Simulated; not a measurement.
# Ir₂Pb₂O₇: field gradients at two levels of theory

Cell: a computed structure from the Materials Project (it need not be an observed phase), its atoms then relaxed with PBE in this cell.

```cif
data_Ir2Pb2O7
_symmetry_space_group_name_H-M 'Fd-3m:1'
_symmetry_Int_Tables_number 227
_cell_length_a 10.2971
_cell_length_b 10.2971
_cell_length_c 10.2971
_cell_angle_alpha 90.000
_cell_angle_beta 90.000
_cell_angle_gamma 90.000
loop_
_atom_site_label
_atom_site_type_symbol
_atom_site_symmetry_multiplicity
_atom_site_Wyckoff_symbol
_atom_site_fract_x
_atom_site_fract_y
_atom_site_fract_z
Ir Ir 16 c 0.6250 0.3750 0.8750
Pb Pb 16 d 0.1250 0.3750 0.8750
O9 O 48 f 0.5000 0.5000 0.2037
O21 O 8 b 0.2500 0.2500 0.7500
```

One atom of each set is listed; the run and its k-mesh use a cell of 22 atoms with edges of 7.28, 7.28, 7.28 Å.

First run. The numbers come from a DFT calculation (PBE, plane waves and PAW, scalar-relativistic, 420 eV cutoff, Γ-centred 4×4×4 k-points, Fermi–Dirac smearing 0.01 eV).

```json
{"site": "Ir", "V_zz (10²¹ V/m²)": "-3.91", "η": "0.00"}
{"site": "Pb", "V_zz (10²¹ V/m²)": "-26.8", "η": "0.00"}
{"site": "O9", "V_zz (10²¹ V/m²)": "6.30", "η": "0.72"}
```

Second run. The same atoms and settings, except that the functional is r2SCAN and the cutoff is 500 eV.

Q: Given the first result, estimate the second.

A: 

```json
{"site": "Ir", "V_zz": "-2.76", "η": "0.00", "change of V_zz": "+1.15"}
{"site": "Pb", "V_zz": "-25.7", "η": "0.00", "change of V_zz": "+1.05"}
{"site": "O9", "V_zz": "6.05", "η": "0.75", "change of V_zz": "-0.25"}
```

The largest change of V_zz is on Ir, from -3.91 to -2.76. In per cent, |V_zz| changes by -29 on Ir, -4 on Pb, -4 on O (all sites that start above 0.5). Sites without a gradient aren't listed.

Spin–orbit coupling is left out, which by the program's warning shifts gradients at and beside heavy atoms such as Ir and Pb by some per cent, and by up to a factor of two. With a gap of 0.2 eV on this mesh, the gradients can still move by some per cent as the k-mesh gets denser.
For the first run: At this cell the principal stresses reach 5 GPa in size with PBE, which can matter for small gradients.

Time and hardware: of two timed runs behind this (inputs of 22 atoms), the shorter took 33 s of wall time and the longer 34 s, on 4 threads of Arm Neoverse N1. Launch command: `dft run input.yaml --threads 4 --pin off --max-ram 8192MiB --backend cpu --events-out ev --progress --plain --runs-dir out`. The hosts were shared, and the program was a development build.
